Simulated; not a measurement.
## One structure, 3 elements: TlCl, TlBr, TlI

Plane-wave DFT with scalar-relativistic PAW potentials, cutoff 420 eV, Γ-centred meshes chosen by cell and gap, Gaussian smearing with energies taken to zero width. Every cell was relaxed (cell and atoms) in a run of its own, within the symmetry of its start. Functional: PBEsol.

All members share space group Pm-3m and the same sites; only the element on one set of sites changes (Cl, Br, I). Members needn't be the stable form of their composition. Energies over the elements, where given, are against the elements' standard states in the same functional (H₂, N₂, O₂ and halogens uncorrected, Hg as a solid). The first member:

Space group Pm-3m (No. 221). a = 3.769 Å, b = 3.769 Å, c = 3.769 Å, α = 90.00°, β = 90.00°, γ = 90.00°
| atom | site | symmetry | x | y | z |
| --- | --- | --- | --- | --- | --- |
| Tl | 1a | m-3m | 0.0000 | 0.0000 | 0.0000 |
| Cl | 1b | m-3m | 0.5000 | 0.5000 | 0.5000 |

Question: How do size, gap and binding change down the group?

Answer:
```csv
compound,V (Å³/atom),a (Å),gap on mesh (eV),energy over elements (eV/atom)
TlCl,26.78,3.769,1.80,-0.969
TlBr,29.94,3.912,1.58,-0.774
TlI,35.35,4.135,1.35,-0.568
```

Over the series the volume grows at each step down the group; the gap narrows; binding against the elements weakens. Less electronegative, larger anions gain less from charge transfer and lattice energy, in line with the weaker binding.

Spin-orbit coupling is left out, which matters for the bands of heavy elements. For Tl, Pb and Bi spin-orbit coupling shifts energies too.

Time and hardware: 7 timed runs behind this (inputs of 2 to 4 atoms) took 0.98 to 8.2 s of wall time each (median 4.2 s), on 1 to 4 threads of various AMD EPYC, Arm Neoverse and Intel Xeon processors (where recorded). Launch command of the longest: `dft run input.yaml --threads 1 --pin off --max-ram 2560MiB --backend cpu --events-out ev --progress --plain --runs-dir out`. Some hosts were shared with other jobs. The program was a development build.
